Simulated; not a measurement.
# LaN: the effect of functional

Crystal: LaN.

```xyz
4
Lattice="4.3982 0.0000 0.0000 0.0000 4.3982 0.0000 0.0000 0.0000 3.7053" Properties=species:S:1:pos:R:3 pbc="T T T"
La    0.0000    2.1991    2.7364
La    2.1991    0.0000    0.9689
N     0.0000    0.0000    0.0000
N     2.1991    2.1991    0.0000
```

The cell comes from a database or a generator and needn't be the stable form of this composition.

The cell isn't the ideal one: volume scaled by 0.96.

Alike in all runs:

| Quantity | Value |
| --- | --- |
| Program | unnamed code |
| Task | single point |
| Potentials or basis | all-electron LAPW, scalar-relativistic |
| Basis error allowed | 0.002 eV/atom |
| k mesh | 6 × 6 × 7 |
| Occupations | fermi-dirac, width 0.05 eV |
| Spin | no spin polarisation |

```tsv
functional	cutoff	gap on the mesh (eV)	pressure (GPa)	largest force (eV/Å)
LDA	239 eV (chosen from the basis error)	1.62	-2.3	0.25
PBEsol	239 eV (chosen from the basis error)	1.62	0.4	0.35
r2SCAN	240 eV (chosen from the basis error)	?	?	?
```

What does the run with functional r2SCAN give?

gap on the mesh 2.01 eV; pressure 4.1 GPa; largest force 0.54 eV/Å.

Caveats: spin-orbit coupling is left out, which moves the levels of the heavy elements; an odd mesh through Γ misses points on the zone boundary, where band edges often lie.

Wall time of the runs with 4 atoms in the input: PBEsol single point, 12 s on 4 threads of AMD EPYC 7R43 (Zen 3); LDA single point, 19 s on 4 threads of Intel Xeon at 2.5 GHz (Skylake/Cascade Lake); r2SCAN single point, 23 s on 4 threads of Intel Xeon at 2.5 GHz (Skylake/Cascade Lake). The times give a sense of scale, and aren't a controlled comparison. The hosts were shared, and the program was a development build.
